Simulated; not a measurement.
**⁸⁷Rb nuclear quadrupole resonance in RbLiSO4**

Cell: a structure deposited in the COD, its atoms then relaxed with PBE in this cell.

Space group P2_1/c (No. 14); a = 5.2880, b = 8.7310, c = 10.5220 Å, β = 120.08°.

| site | Wyckoff | site symmetry | x | y | z |
| --- | --- | --- | --- | --- | --- |
| Rb | 4e | 1 | 0.4961 | 0.5059 | 0.2269 |
| Li | 4e | 1 | 0.1696 | 0.3196 | 0.4097 |
| S | 4e | 1 | 0.8321 | 0.2085 | 0.0754 |
| O13 | 4e | 1 | 0.8719 | 0.2511 | 0.9486 |
| O17 | 4e | 1 | 0.5457 | 0.2709 | 0.0488 |
| O21 | 4e | 1 | 0.8336 | 0.0390 | 0.0895 |
| O25 | 4e | 1 | 0.0768 | 0.2749 | 0.2128 |

One atom of each set is listed.

The numbers come from a DFT calculation (PBE, plane waves and PAW, scalar-relativistic, 420 eV cutoff, Γ-centred 5×3×3 k-points, Fermi–Dirac smearing 0.02 eV).

⁸⁷Rb: I = 3/2, Q = 133.5 mb (year-2017 value). Static lattice, zero field.

(1) Predict the zero-field ⁸⁷Rb lines of each site.

(2) And for 85Rb (I = 5/2, Q = 276.0 mb) on Rb?

## Answers

(1) For I = 3/2 there is one line, ν = (|C_Q|/2)(1 + η²/3)^½.

| site | atoms | V_zz (10²¹ V/m²) | C_Q (MHz) | η | line frequencies (MHz) |
| --- | --- | --- | --- | --- | --- |
| Rb | 4 | -2.48 | -8.01 | 0.79 | 4.40 |

(2) C_Q scales with Q to -16.6 MHz, with lines at 3.79, 4.54, 8.33 MHz.

Without spin–orbit coupling (the program notes it for Rb) the gradients can shift by some per cent, and by up to a factor of two, as the program warns.

Timing: the run behind this (28 atoms in its input) took 4 min on one thread of Arm Neoverse V2, with a peak memory of 1.1 GiB. Launch command: `dft run input.yaml --threads 1 --pin off --max-ram 3072MiB --backend cpu --events-out ev --progress --plain --runs-dir out`. The host was shared with other jobs. The program was a development build.
